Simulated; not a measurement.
**Equation of state of C**

Space group R-3m:H (No. 166). a = 2.456 Å, b = 2.456 Å, c = 10.041 Å, α = 90.00°, β = 90.00°, γ = 120.00°
```tsv
atom	site	symmetry	x	y	z
C	6c	3m	0.0000	0.0000	0.1640
```

The runs use the primitive cell with vectors (1.228, 0.709, 3.347), (-1.228, 0.709, 3.347), (0.000, -1.418, 3.347) Å, to which the k mesh refers.

The cell is COD entry 1200018, as deposited and not checked against the literature; nothing was relaxed. It is an old determination, and later ones may differ.

Levels of theory: DFT, PBEsol, all-electron LAPW, scalar-relativistic; DFT, PBEsol, PAW with the program's default frozen-core files, scalar-relativistic.

For LAPW: a Γ-centred 17×17×17 k mesh, Fermi–Dirac smearing of 0.03 eV, basis error target 0.5 meV/atom, no spin polarisation. PAW takes a cutoff of 420 eV at this cell (files made with PBE, cores remade for this functional). The runs share mesh, smearing and spin set-up. Plane-wave (PAW) pressures include the program's estimate of the Pulay term.

The cell above is scaled evenly, with fractional coordinates and shape held.

| V/V(cell) | V (Å³/atom) | P, LAPW (GPa) | P, PAW (GPa) | gap on the k mesh, LAPW (eV) | free energy over the lowest listed, PAW (meV/atom) |
| --- | --- | --- | --- | --- | --- |
| 0.9400 | 8.218 | 20.81 | 20.87 | 0.37 | 34.6 |
| 0.9600 | 8.393 | 13.64 | 13.69 | 0.38 | 15.8 |
| 0.9800 | 8.568 | 7.09 | 7.14 | 0.38 | 4.5 |
| 0.9900 | 8.655 | 4.03 | 4.08 | 0.38 | 1.4 |
| 1.0000 | 8.742 | 1.11 | 1.16 | 0.38 | 0.0 |
| 1.0100 | 8.830 | -1.68 | -1.63 | 0.38 | 0.1 |
| 1.0200 | 8.917 | ? | ? | ? | ? |
| 1.0400 | 9.092 | -9.33 | -9.29 | 0.38 | 9.2 |
| 1.0600 | 9.267 | -13.88 | -13.84 | 0.38 | 21.9 |

Task: Fill in the row V/V(cell) = 1.0200.

Result: P, LAPW (GPa) = -4.34, P, PAW (GPa) = -4.30, gap on the k mesh, LAPW (eV) = 0.38, free energy over the lowest listed, PAW (meV/atom) = 1.8.

Task: What do Birch–Murnaghan fits to the pressures give?

Result: LAPW: V0 = 8.78 Å³/atom, B0 = 281 GPa, B0′ = 3.6; PAW: V0 = 8.78 Å³/atom, B0 = 281 GPa, B0′ = 3.6.

PAW's V0 lies 0.02 % from the all-electron value and its B0 0.0 %. With shape and internal coordinates held, B0 is an upper bound to the relaxed modulus.

Run times: 18 timed runs behind this (inputs of 2 atoms) needed 2.2 to 56 s of wall time each (median 25 s), on one thread of Arm Neoverse V2 or Intel Xeon 6975P-C (Granite Rapids). Launch command: `dft run input.yaml --threads 1 --pin off --max-ram 3072MiB --backend cpu --events-out ev --progress --plain --runs-dir out`. The hosts were shared, so the times are rough. The program was a development build.
